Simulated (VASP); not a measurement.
Runs of VASP 6.6.1 on TlF. Symmetry: Aem2, No. 39, orthorhombic system. Conventional cell: a = 6.123 Å, b = 5.350 Å, c = 5.350 Å, α = 90.00°, β = 90.00°, γ = 90.00°. Around Tl (site symmetry m) lie 4 F at 2.43 to 2.76 Å. F (site symmetry m) is surrounded by 4 Tl at 2.43 to 2.76 Å. 

```tsv
cell	gap on the mesh (eV)	pressure (GPa)	largest force (eV/Å)
all F atoms moved -0.150 Å, as atom 3 along Cartesian [1 1 0]	2.96	-3.8	0.28
all F atoms moved +0.188 Å, as atom 3 along Cartesian [1 1 0]	2.97	-3.7	(b)
all F atoms moved +0.263 Å, as atom 3 along Cartesian [1 1 0]	2.97	-3.4	(a)
all F atoms moved +0.037 Å, as atom 3 along Cartesian [1 1 0]	2.96	-4.0	0.30
```

Alike in all rows: task single point; level LDA; potentials or basis VASP PAW LDA potentials, release 64 (Tl_d, F); no spin polarisation; k mesh 6 × 6 × 4; cutoff (eV) 520; smearing gaussian 0.05 eV.

**Question.** Fill in the values left out.

**Answer.** (a) 0.24; (b) 0.27.

Caveats: spin-orbit coupling is left out, which as a rule narrows the gap of such compounds by several tenths of an eV.

A k mesh can miss the band edges, and the runs leave out spin-orbit coupling on Tl.

Not every run made on this cell is shown here.

Run times: 4 timed runs behind this (LDA single point; inputs of 4 atoms) needed 38 to 44 s of wall time each, on one MPI rank of Intel Xeon 6975P-C (Granite Rapids). Launch command: `mpirun -np 1 vasp_std > vasp.out`. The hosts were shared, so the times are rough.
